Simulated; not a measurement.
## LiPb: do energies and stresses tell the same story?

Level of theory: DFT PBEsol, scalar-relativistic, plane waves, PAW.

Settings: cutoff 420 eV, Γ-centred mesh 12×12×12 on the computed 2-atom cell, Gaussian smearing of 0.10 eV; no spin polarisation.

Relaxed cell: Pm-3m, a = 3.515 Å, b = 3.515 Å, c = 3.515 Å, α = 90.00°, β = 90.00°, γ = 90.00°, 2 atoms in the primitive cell. Whether it is the stable form of this composition wasn't checked.

Energies at zero smearing and pressures from the stress tensor, at volumes with shape and atoms relaxed:
```
V (Å³/atom) E − E(first) (meV/atom) P (GPa)
     19.110                     0.00     6.11
     19.762                   -20.94     4.21
     20.413                   -34.70     2.58
     21.065                   -42.25     1.18
     21.716                   -44.53     0.00
     22.368                   -42.35    -1.01
     23.019                   -36.41    -1.86
     23.888                   -23.59    -2.81
```

**Question.** Check P = −dE/dV between neighbouring volumes, and get the bulk modulus from the pressures alone.

**Answer.** With 1 eV/Å³ = 160.2 GPa:
| middle V (Å³/atom) | −ΔE/ΔV (GPa) | mean P (GPa) |
| --- | --- | --- |
| 19.436 | 5.150 | 5.159 |
| 20.087 | 3.383 | 3.390 |
| 20.739 | 1.858 | 1.879 |
| 21.390 | 0.561 | 0.591 |
| 22.042 | -0.536 | -0.504 |
| 22.693 | -1.463 | -1.434 |
| 23.453 | -2.365 | -2.337 |

The two differ by 0.03 GPa at most. The mean of two end pressures misses the average over a step by about ΔV² P″/12, up to 0.02 GPa here; with that taken off 0.02 GPa remains. Around V = 21.716 Å³/atom, the two neighbours give B = −V ΔP/ΔV = 21.716 × 2.19 / 1.303 = 36.5 GPa, against B0 = 36.5 GPa from the Birch–Murnaghan fit of the energies.

Spin–orbit coupling is left out, which can shift energies with elements as heavy as these.

Wall times with 2 atoms in the input, where recorded: PBEsol cell relaxation, 1.6 s on 4 threads of AMD EPYC 9R45 (Zen 5); PBEsol single point (5 runs), 2.7 to 19 s each on one thread of Arm Neoverse V1. Launch command of the longest: `dft run input.yaml --threads 1 --pin off --max-ram 2560MiB --backend cpu --events-out ev --progress --plain --runs-dir out`. The times give a sense of scale, and aren't a controlled comparison. The hosts were shared, and the program was a development build.
